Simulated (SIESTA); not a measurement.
**CdO: equation of state with LDA**

CdO:

```
CELL_PARAMETERS angstrom
3.64389 0.00000 0.00000
-1.82195 3.15571 0.00000
0.00000 0.00000 5.72849
ATOMIC_POSITIONS crystal
Cd 0.33333 0.66667 0.99866
Cd 0.66667 0.33333 0.49866
O 0.33333 0.66667 0.38624
O 0.66667 0.33333 0.88624
```

Measurements of this composition are mostly on another form, of space group No. 225.

```
Program             : SIESTA 5.4.2
Task                : equation of state
Functional          : LDA
Potentials or basis : PseudoDojo 0.4 standard (LDA files)
Basis               : DZP (energy shift 0.003 Ry; two zetas on semicore shells)
Grid cutoff         : 800 Ry
Energy shift        : 0.003 Ry
k mesh              : 8 × 8 × 5
Occupations         : fermi-dirac, width 0.05 eV
Spin                : no spin polarisation
```

The equilibrium volume is 15.70 Å³/atom. The bulk modulus at fixed shape and positions is 122 GPa. The pressure derivative of the bulk modulus is 4.7.

Energy against volume, from the lowest point:
```csv
volume (Å³/atom),energy (meV/atom)
15.480,0.88
15.809,0.00
16.139,4.18
16.468,12.89
16.797,25.57
17.127,41.77
17.456,61.13
```

All runs of the series together: 3.8 min on 1 thread of Arm Neoverse V1, on a shared host.

Caveat: the cell was scaled at fixed shape and fractional positions, which overstates the stiffness of a crystal with free parameters, most of all of layers and chains; the basis of atomic orbitals isn't converged, which shifts pressures, moduli and gaps.
